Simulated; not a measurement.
What does this script print? It uses the Python package of the program (0.2.0).

`sns2.py`
```python
import dft as az
from ase import Atoms
import numpy as np

atoms = Atoms(
    ['Sn', 'Sn', 'S', 'S', 'S', 'S'],
    scaled_positions=[
        (0.75, 0.25, 0.5),
        (0.0, 0.0, 0.0),
        (0.875, 0.880262, 0.505262),
        (0.119738, 0.625, 0.994738),
        (0.375, 0.369738, 0.494738),
        (0.630262, 0.125, 0.005262),
    ],
    cell=[
        (-2.963249, 2.963249, 4.911119),
        (2.963249, -2.963249, 4.911119),
        (2.963249, 2.963249, -4.911119),
    ],
    pbc=True,
)
xtal = az.Crystal.from_ase(atoms)

def solve(structure):
    return (
        structure.calculation()
        .functional('pbesol')
        .kpoints(4, center='gamma')
        .pseudopotentials('paw')
        .basis(38 * az.Ry)
        .occupations('fixed')
        .polarization()
        .run()
        .polarization()
    )


vectors = np.array(xtal.lattice.vectors)
shifted = xtal.move(4, to=np.array(xtal.sites[4].position) + 0.03 * np.linalg.inv(vectors)[0])
before, after = solve(xtal), solve(shifted)
for label, p in (('as typed', before), ('shifted', after)):
    print(label, 'reduced polarisation:', [round(axis.reduced, 4) for axis in p.axes], 'modulo', p.modulus)
change = np.array([b.reduced - a.reduced for a, b in zip(before.axes, after.axes)])
change -= before.modulus * np.round(change / before.modulus)
dipole = change @ vectors
print('dipole change (e A):', np.round(dipole, 4) + 0.0)
print('column of the Born charge of', xtal.sites[4].symbol, 'for a shift along x:', np.round(dipole / 0.03, 2) + 0.0)
```

```console
$ python sns2.py
as typed reduced polarisation: [23.0, 15.0, 18.0] modulo 2
shifted reduced polarisation: [23.0, 14.9949, 19.9949] modulo 2
dipole change (e A): [-0.0304  0.      0.    ]
column of the Born charge of S for a shift along x: [-1.01  0.    0.  ]
```

What to keep in mind:
- The structure comes from a database of computed cells and needn't be a stable or known phase.
- Polarisation is defined up to a quantum, so only the change along a continuous path has meaning.
- Finished in 58 s on 1 thread of Arm Neoverse V1, with other jobs on the host, peak memory 0.55 GiB.

(Lines on the test bed's own set-up are left out of the output.)
